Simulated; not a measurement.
Input for the program (plane-wave DFT, PAW):

```yaml
crystal:
  lattice:
    - [0.0, 3.0315, 3.0315]
    - [3.0315, 0.0, 3.0315]
    - [3.0315, 3.0315, 0.0]
  atoms:
    - { symbol: Ga, position: [0.25, 0.25, 0.25] }
    - { symbol: Ga, position: [0.75, 0.75, 0.75] }
    - { symbol: Au, position: [0.0148441366, 0.0148441366, -0.0148441366] }
basis:
  ecutwfc: 420
kpoints:
  mp_grid: { grid: [10, 10, 10] }
hamiltonian:
  xc: pbesol
scf:
  occupations: { method: gaussian, width: 0.1 }
output:
  forces: true
  stress: true
  eigenvalues: true
  populations: true
```

Command:
```bash
dft run input.yaml --threads 1 --pin off --max-ram 1331MiB --backend cpu --events-out ev --progress --plain --runs-dir out
```

Computed with DFT PBEsol, scalar-relativistic, plane waves, PAW.

Part of what the program printed, abridged:

```
Pseudopotentials: kind: paw
Pseudopotential: Ga, paw, valence charge 13, recommended cutoff 420 eV (normal)
Pseudopotential: Au, paw, valence charge 19, recommended cutoff 420 eV (normal)
Functional definition: PBEsol
Crystal: 3 atoms, lattice volume = 55.719 Å³
Basis set: ecut = 420 eV, 1067 PW (Γ), exchange–correlation on 60×60×60 points (8 copies of the dense FFT grid, shifted against one another)
Bands: 27, of which v1, the nominal top of the filled ones, is band 23 counted from 1 (22 counted from 0)
Symmetry: 8 space group operations
Space group: I4mm (ITA 107), of the structure as read, at distance tolerance 3.8e-5 Å
k-points: 102 of 1000 (time reversal used)
Initial density: superposition of atomic densities (neutral atoms: chi_scale 0, normalization atom), corrected by the library's trained network
Initial wavefunctions: pseudopotential atomic-orbital guess
Functional: x = pbesol(κ = 0.804, μ = 0.12345679), c = pbesol(β = 0.046)
SCF iter   1: F=—  HF=-20494.218057 eV  |F-HF|=—  |Δ(HF+E_count)|=         —  Δρ=2.97e-3  dr2=1.69e-3  ethr=1.77e-3  ⟨swp⟩=5.5  Hψ=10391  notcnv=0
SCF iter   2: F=—  HF=-20494.219878 eV  |F-HF|=—  |Δ(HF+E_count)|=   1.82e-3  Δρ=1.36e-3  dr2=5.82e-4  ethr=3.75e-6  ⟨swp⟩=2.0  Hψ=5684  notcnv=0
SCF iter   3: F=—  HF=-20494.219316 eV  |F-HF|=—  |Δ(HF+E_count)|=   5.61e-4  Δρ=6.35e-4  dr2=1.14e-4  ethr=1.29e-6  ⟨swp⟩=2.0  Hψ=4605  notcnv=0
SCF iter   4: F=—  HF=-20494.219248 eV  |F-HF|=—  |Δ(HF+E_count)|=   6.88e-5  Δρ=1.66e-4  dr2=1.09e-5  ethr=2.53e-7  ⟨swp⟩=2.0  Hψ=4595  notcnv=0
SCF iter   5: F=—  HF=-20494.219237 eV  |F-HF|=—  |Δ(HF+E_count)|=   1.08e-5  Δρ=2.79e-5  dr2=5.40e-7  ethr=2.42e-8  ⟨swp⟩=2.0  Hψ=4605  notcnv=0
SCF iter   6: F=-20494.219237 eV  HF=-20494.219237 eV  |F-HF|=1.86e-9  |Δ(HF+E_count)|=   5.93e-8  Δρ=3.88e-6  dr2=1.26e-8  ethr=2.22e-10  ⟨swp⟩=6.4  Hψ=12294  notcnv=0
SCF 1 converged in 6 iterations: F = -20494.219237 eV  dr2 = 1.26e-8
SCF converged after 6 iterations
Free energy (F): -20494.219237 eV
Harris-Foulkes:  -20494.219237 eV  (|F-HF|=1.86e-9)
Internal energy: -20494.212611 eV  (E = F + TS)
E sigma→0 (E₀):  -20494.215924 eV
Entropy (-TS):   -0.006626 eV (-2.209 meV/atom)
Fermi energy:    12.759435 eV
--- Per-component energies (eV) ---
  E_band       = -373.907174
  E_kinetic    = 836.064065
  E_local      = -5935.960880  (includes V_loc(G=0)·N_el)
  E_nonlocal   = 924.235385
  E_hartree    = 2687.911253
  E_xc         = -365.418767
  E_vxc        = -393.106962  (∫ρ·V_xc dr)
  E_paw        = -13461.248006  (= ΣΔE_a)
  E_vpaw       = -1180.967738  (= ΣTr[D̂ρ^β])
  E_aug_tail   = 0.001120  (compensation charges beyond the density's cutoff)
  E_ewald      = -5181.832215
  E_core_change = 2.035435  (= ΣΔE_core)
  E_smearing   = -0.006626  (= −TS)
--- Forces (eV/Å), atoms counted from 1 ---
  atom   1  Ga     0.00000000     0.00000000     0.32074830
  atom   2  Ga     0.00000000     0.00000000     0.32074830
  atom   3  Au     0.00000000     0.00000000    -0.64143133
--- Stress (GPa, compression-positive) ---
        1.468958       0.000000       0.000000
        0.000000       1.468958       0.000000
        0.000000       0.000000       1.103750
  P = ⅓ Tr σ = 1.3472 GPa (13.472 kbar)
--- Band table (eV; the first three rows and the last of 102) ---
  k-point 0: bands = ["-94.0314", "-45.3999", "-45.3999", "-45.3946", "-2.2972", "-2.2959", "-2.2163", "-2.2148", "-2.2148", "-2.0704", "-2.0682", "-2.0682", "-1.9520", "-1.9519", "1.7339", "6.5315", "6.5522", "6.5522", "7.6684", "7.6694", "12.2823", "16.3837", "16.3837", "16.4923", "16.9626", "17.0215", "17.0215"]
  k-point 1: bands = ["-94.0314", "-45.3999", "-45.3999", "-45.3946", "-2.2886", "-2.2874", "-2.2175", "-2.2121", "-2.2112", "-2.0732", "-2.0715", "-2.0689", "-1.9608", "-1.9607", "1.8659", "6.4335", "6.5840", "6.5930", "7.6544", "7.6547", "12.2817", "14.7728", "15.7542", "15.8024", "17.4430", "17.4479", "17.5279"]
  k-point 2: bands = ["-94.0314", "-45.4001", "-45.3999", "-45.3947", "-2.2637", "-2.2629", "-2.2187", "-2.2018", "-2.2007", "-2.0827", "-2.0812", "-2.0737", "-1.9859", "-1.9858", "2.2526", "6.1770", "6.6864", "6.6949", "7.6288", "7.6304", "11.4971", "13.8915", "14.9332", "14.9567", "17.0271", "17.4024", "17.4481"]
  k-point 101: bands = ["-94.0314", "-45.4002", "-45.4002", "-45.3955", "-2.2788", "-2.2596", "-2.1930", "-2.1469", "-2.1469", "-2.1212", "-2.1212", "-2.1044", "-2.0481", "-1.9563", "5.4058", "5.5577", "6.0590", "7.4783", "7.4783", "7.7789", "8.3604", "10.6795", "10.6795", "12.7126", "15.7588", "22.0799", "22.0799"]
--- Löwdin populations: 3 sites ---
  site symbol q [e]
     0     Ga     13.3181
     1     Ga     13.3181
     2     Au     18.2043
  spilling = 0.003545 (of n_electrons = 45.000000)
```

Self-consistency was reached.

Spin–orbit coupling is left out, which can shift energies with elements as heavy as these.

Cost: the PBEsol single point behind this (3 atoms in its input) took 27 s (wall time) on one thread (processor not recorded). The program was a development build.
